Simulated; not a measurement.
## Ba2LaNbO6, a database entry at a rescaled volume

```xyz
10
Lattice="5.3223 3.0779 0.0000 5.3223 -3.0779 0.0000 3.5483 0.0000 -4.9955" Properties=species:S:1:pos:R:3 pbc="T T T"
Ba    3.5731    0.0000   -1.2479
Ba   10.6199    0.0000   -3.7476
La    0.0000    0.0000    0.0000
Nb    7.0965    0.0000   -2.4977
O     5.8085    0.0000   -3.9664
O     8.3845    0.0000   -1.0291
O     7.9775   -1.4897   -3.4983
O     6.2154   -1.4897   -1.4971
O     6.2154    1.4897   -1.4971
O     7.9775    1.4897   -3.4983
```

The numbers come from plane-wave PAW DFT: r2SCAN, no spin polarisation, 500 eV, 5×5×5 Γ-centred k points, gaussian occupations (width 0.0261 eV). Nothing was relaxed.

Formation energy: -3.23 eV an atom against the elements' usual phases (free molecules for gases, crystals otherwise, with no correction for O₂ or N₂), so it is bound against them; other compounds may still compete. Relaxing would lower it.
Electronic structure: The gap is 3.52 eV, indirect (the least direct gap found is 3.55 eV). A semilocal functional usually gives too small a gap.
Charges: Bader charges in e: Ba +1.58, La +2.08, Nb +2.88, O -1.35. In the mean Nb gives up most and O takes most.
Stress: The pressure is 0.7 GPa (compression positive), so with the atoms held at these fractions the cell would first expand; the forces are large, so a full relaxation may end otherwise. The principal stresses -1.3, 0.1, 3.2 GPa differ, so its shape would change too.
Forces: The largest is on O5 (and as large on other atoms): 1.67 eV/Å, components (-1.66, 0.00, -0.22). It makes 139° with the line to a nearest neighbour, Nb4 at 1.95 Å, pointing away from it.

Origin: a database entry at a rescaled volume. Caveats: atoms or cell far from equilibrium; f levels without a U or exact exchange are poorly placed.

Time and hardware: the run behind this (10 atoms in its input) took 93 s (wall time) on one thread (processor not recorded). The program was a development build.
